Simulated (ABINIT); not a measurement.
Cu3N:

```
CELL_PARAMETERS angstrom
3.80700 0.00000 0.00000
0.00000 3.80700 0.00000
0.00000 0.00000 3.80700
ATOMIC_POSITIONS crystal
Cu 0.00000 0.00000 0.50000
Cu 0.00000 0.50000 0.00000
Cu 0.50000 0.00000 0.00000
N 0.00000 0.00000 0.00000
```

Base run:

```yaml
Program: ABINIT 10.8.3 (patched build)
Functional: RPBE
Potentials_or_basis: JTH PAW PBE v2.0
Cutoff: 707 eV
k_mesh: 7 × 7 × 7
Occupations: fermi-dirac, width 0.05 eV
Spin: no spin polarisation
```

Its results: pressure 5.5 GPa.

Problem. The run is repeated on the same cell with these changes: functional from RPBE to BP86. What comes out?

Solution. Pressure 2.7 GPa.

Caveats: the PAW data sets were made with another functional, which shifts forces and pressure a little.

Of two timed runs behind this (inputs of 4 atoms), the shorter took 3.5 min of wall time and the longer 3.7 min, on one thread of Arm Neoverse V1. The hosts were shared, so the times are rough.
